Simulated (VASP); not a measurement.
Wanted: the native input for a VASP 6.6.1 run.

```yaml
Task: single point
Functional: PBE
Potentials_or_basis: VASP PAW PBE potentials, release 64 (Sr_sv, Pd)
Cutoff: 520 eV
k_mesh: 8 × 8 × 8
Occupations: fermi-dirac, width 0.1 eV
Spin: no spin polarisation
Dipole_correction: no
Further_INCAR_settings: ALGO = Fast; EDIFF = 1e-06; NBANDS = 39
```

The structure of SrPd2 lies in POSCAR:

```
SrPd2
1.0
    0.0000000000      3.9429480000      3.9429480000
    3.9429480000      0.0000000000      3.9429480000
    3.9429480000      3.9429480000      0.0000000000
Sr Pd
2 4
Direct
    0.0000000000      0.0000000000      0.0000000000
    0.2500000000      0.2500000000      0.2500000000
    0.6250000000      0.6250000000      0.6250000000
    0.1250000000      0.6250000000      0.6250000000
    0.6250000000      0.6250000000      0.1250000000
    0.6250000000      0.1250000000      0.6250000000
```

One way to write it, as run:

INCAR

```
PREC = Accurate ; ENCUT = 520
EDIFF = 1E-6 ; ISMEAR = -1
SIGMA = 0.1 ; LREAL = F
LASPH = T ; NELM = 80
ALGO = Fast ; ISIF = 2
LWAVE = F ; LCHARG = T
GGA = PE ; LELF = T
LVHAR = T ; NBANDS = 39
```

KPOINTS

```
Automatic mesh
0
Gamma
  8 8 8
```

Potentials or basis: VASP PAW PBE potentials, release 64 (Sr_sv, Pd).

The run is started by

```bash
$ cat potpaw_PBE.64/Sr_sv/POTCAR potpaw_PBE.64/Pd/POTCAR > POTCAR
$ mpirun -np 1 vasp_std > vasp.out
```

Results of the run:

```
Pressure               : 1.6 GPa
Band gap on the k mesh : none (metal or under the smearing width)
```

Wall time 2.3 min on 1 thread of Intel(R) Xeon(R) 6975P-C (Granite Rapids), with other jobs on the host, peak memory 0.31 GiB.
